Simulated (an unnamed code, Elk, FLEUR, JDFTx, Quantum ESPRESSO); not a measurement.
## InAs: energy against volume and a worked fit

It takes space group F-43m (No. 216, cubic). Conventional cell: a = 6.036 Å, b = 6.036 Å, c = 6.036 Å, α = 90.00°, β = 90.00°, γ = 90.00°. In (site symmetry -43m) is surrounded by 4 As at 2.61 Å. Around As (site symmetry -43m) lie 4 In at 2.61 Å.

The cell was scaled at fixed shape and fractions and run with Elk, all-electron APW+lo, large basis; LDA, k mesh 8 × 8 × 8 on the cell of 2 atoms, fermi-dirac occupations of 0.05 eV, no spin polarisation, no spin-orbit coupling. Energies are those that the program minimises, any entropy of the smearing included. For a metal such a mesh isn't converged to the digits shown.

```tsv
V (Å³/atom)	energy over the lowest row (meV/atom)
25.8396	17.758
26.3894	6.973
26.9391	?
27.4889	0.000
28.0387	2.821
28.5885	9.318
29.1383	18.943
```

Task: Fit the third-order Birch-Murnaghan form, give V0, B0 and B′, and predict the energy left open.

Result: With y = (V0/V)^(2/3), E = E0 + (9 V0 B0/16) [(y - 1)³ B′ + (y - 1)² (6 - 4y)]. Least squares through the rows shown give V0 = 27.3699 Å³/atom, E0 = -0.087 meV, B0 = 60.04 GPa (1 eV/Å³ = 160.218 GPa) and B′ = 4.61, with a largest miss of 0.034 meV. At V = 26.9391 the form with these constants gives 1.222 meV; the run gave 1.151 meV an atom. Other set-ups at this level, from all their volumes (Å³/atom, GPa): FLEUR, all-electron, FLAPW: V0 27.346, B0 60.19; JDFTx, PseudoDojo-SR-LDA-0.4.1-standard: V0 27.320, B0 60.27; the unnamed code, all-electron LAPW, scalar-relativistic: V0 27.364, B0 60.15; Quantum ESPRESSO, PseudoDojo 0.4.1 SR LDA standard: V0 27.320, B0 60.27. The runs are for a static lattice.

Wall time of the runs with 2 atoms in the input, where recorded: LDA equation of state in the unnamed code, 3.8 min on one thread of Intel Xeon at 2.5 GHz (Skylake/Cascade Lake). Each time covers all that its run computed. The hosts were shared, and the unnamed code was a development build. Quantum ESPRESSO was version 7.5.
